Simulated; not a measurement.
Level of theory: DFT PBE, scalar-relativistic, plane waves, PAW.

Structure of BiSe:

```yaml
crystal:
  lattice:
    - [0.00000, 3.08129, 3.08129]
    - [3.08129, 0.00000, 3.08129]
    - [3.08129, 3.08129, 0.00000]
  atoms:
    - { symbol: Bi, position: [0.00000, 0.00000, 0.00000] }
    - { symbol: Se, position: [0.50000, 0.50000, 0.50000] }
```

Settings: cutoff 420 eV, Γ-centred mesh 12×12×12 on the computed 2-atom cell, Gaussian smearing of 0.10 eV; no spin polarisation.

Levels along Γ–X–U | K–Γ–L–W–X, in eV from the Fermi level, sorted by energy at each point. Points in fractions of the primitive reciprocal vectors: Γ (0.000 0.000 0.000), X (0.500 0.000 0.500), U (0.625 0.250 0.625), K (0.375 0.375 0.750), L (0.500 0.500 0.500), W (0.500 0.250 0.750).
```csv
point,"k (1/Å, with 2π)",band 14,band 15,band 16,band 17,band 18,band 19,band 20
Γ,0.000,-2.95,-2.95,2.48,2.48,2.48,5.33,5.33
-,0.146,-3.04,-2.69,1.66,2.48,2.48,4.96,5.62
-,0.291,-3.26,-2.12,0.29,2.52,2.52,4.32,6.40
-,0.437,-3.56,-2.41,0.09,2.67,2.67,3.72,7.49
-,0.583,-3.87,-3.68,1.23,2.92,2.92,3.24,8.02
-,0.728,-4.12,-4.12,2.62,2.89,3.21,3.21,8.71
-,0.874,-4.29,-4.29,2.68,3.45,3.45,3.81,9.50
X,1.020,-4.35,-4.35,2.61,3.54,3.54,4.32,9.77
-,1.071,-4.34,-4.33,2.62,3.50,3.52,4.31,9.82
-,1.123,-4.30,-4.30,2.66,3.38,3.46,4.27,9.98
-,1.174,-4.25,-4.23,2.65,3.19,3.43,4.22,10.12
-,1.226,-4.18,-4.15,2.54,2.94,3.52,4.15,9.72
-,1.277,-4.09,-4.04,2.32,2.66,3.73,4.05,9.32
-,1.329,-3.98,-3.91,2.05,2.36,3.95,4.04,8.92
U,1.380,-3.85,-3.76,1.74,2.04,3.83,4.41,8.54
K,1.380,-3.85,-3.76,1.74,2.04,3.83,4.41,8.54
-,1.534,-3.37,-3.22,0.79,1.11,3.44,5.84,7.48
-,1.689,-2.81,-2.55,-0.07,0.33,3.04,6.55,7.22
-,1.843,-2.40,-1.93,-0.64,-0.01,2.72,5.80,6.54
-,1.998,-2.41,-2.02,-0.22,0.34,2.53,5.28,6.01
-,2.152,-2.66,-2.47,0.82,1.18,2.46,5.05,5.63
-,2.307,-2.87,-2.82,1.91,2.06,2.47,5.15,5.41
Γ,2.462,-2.95,-2.95,2.48,2.48,2.48,5.33,5.33
-,2.588,-2.94,-2.90,2.16,2.28,2.28,5.24,5.44
-,2.714,-2.90,-2.77,1.48,1.79,1.79,5.12,5.74
-,2.840,-2.82,-2.58,0.73,1.21,1.21,5.20,6.21
-,2.966,-2.72,-2.37,0.03,0.64,0.64,5.54,6.84
-,3.092,-2.61,-2.15,-0.56,0.16,0.16,6.10,7.62
-,3.218,-2.50,-1.90,-1.04,-0.17,-0.17,6.83,8.49
L,3.344,-2.46,-1.72,-1.30,-0.29,-0.29,7.35,8.69
-,3.447,-2.61,-1.98,-1.00,-0.12,0.17,7.18,8.36
-,3.550,-3.17,-2.13,-0.69,0.47,1.00,6.82,7.70
-,3.653,-3.84,-2.13,-0.52,1.30,1.85,6.45,7.05
-,3.756,-4.44,-2.10,-0.38,2.14,2.60,6.16,6.52
-,3.859,-4.92,-2.07,-0.26,2.87,3.13,6.02,6.17
-,3.962,-5.22,-2.04,-0.17,3.35,3.42,6.00,6.02
W,4.065,-5.33,-2.03,-0.13,3.50,3.50,6.00,6.00
-,4.138,-5.14,-2.27,0.15,3.33,3.68,5.38,6.69
-,4.211,-4.95,-2.75,0.77,3.17,3.84,4.82,7.43
-,4.284,-4.76,-3.25,1.49,3.01,4.00,4.36,8.21
-,4.357,-4.60,-3.70,2.22,2.86,3.99,4.13,9.03
-,4.429,-4.46,-4.05,2.73,2.88,3.74,4.23,9.86
-,4.502,-4.38,-4.27,2.64,3.36,3.59,4.30,9.82
X,4.575,-4.35,-4.35,2.61,3.54,3.54,4.32,9.77
```

Spin-orbit coupling is left out, which matters for the bands of heavy elements. Spin polarisation was left out, and a magnetic state may lie lower.

Cost: a run of the PBE single point behind this (2 atoms in its input) took 31 s of wall time on one thread of Intel Xeon Platinum 8259CL (Skylake/Cascade Lake). Launch command: `dft run input.yaml --threads 1 --pin off --max-ram 2560MiB --backend cpu --events-out ev --progress --plain --runs-dir out`. The host was shared, and the program was a development build.
